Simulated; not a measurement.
**InP: energy along a strain**

InP, P6_3mc, a = 4.207 Å, c = 6.902 Å. This isn't the usual stable structure of the compound. The program: PBE, PAW, 420 eV, Γ-centred 9×9×6 mesh on 4 atoms, Gaussian smearing 0.05 eV; no spin polarisation. Cell vectors (Å): 4.207 0.000 0.000; -2.104 3.644 0.000; 0.000 0.000 6.902. The cell is strained by x per cent times the pattern (0 0 0 1 0 0) in the order xx yy zz yz xz xy (engineering shears), with fractional coordinates held. y is the free energy over the start, V0 = 26.454 Å³/atom. Symmetry makes y even in x.

| x (%) | y (meV/atom) |
| --- | --- |
| -2.00 | 1.11 |
| -1.00 | 0.28 |
| 0.00 | 0.00 |
| 0.50 | 0.07 |
| 1.50 | 0.63 |
| 1.75 | ? |

**Question.** Fit y = c2 x² + c4 x⁴ to the other rows, get the stiffness along the pattern, and predict the missing energy.

**Answer.** Least squares on the rows shown. y = 0.2822 x² − 0.001165 x⁴. The clamped-ion stiffness p·C·p = 2 × 2.822 eV × 160.2 / 26.454 Å³ = 34 GPa, which is C44 in these axes. At x = 1.75 the fit asked for gives 0.85 meV/atom. The run gave 0.85 meV/atom, the same to the digits shown.

Cost: 6 runs of about 2.8 core-minutes in all, on Arm Neoverse V2 (shared hosts).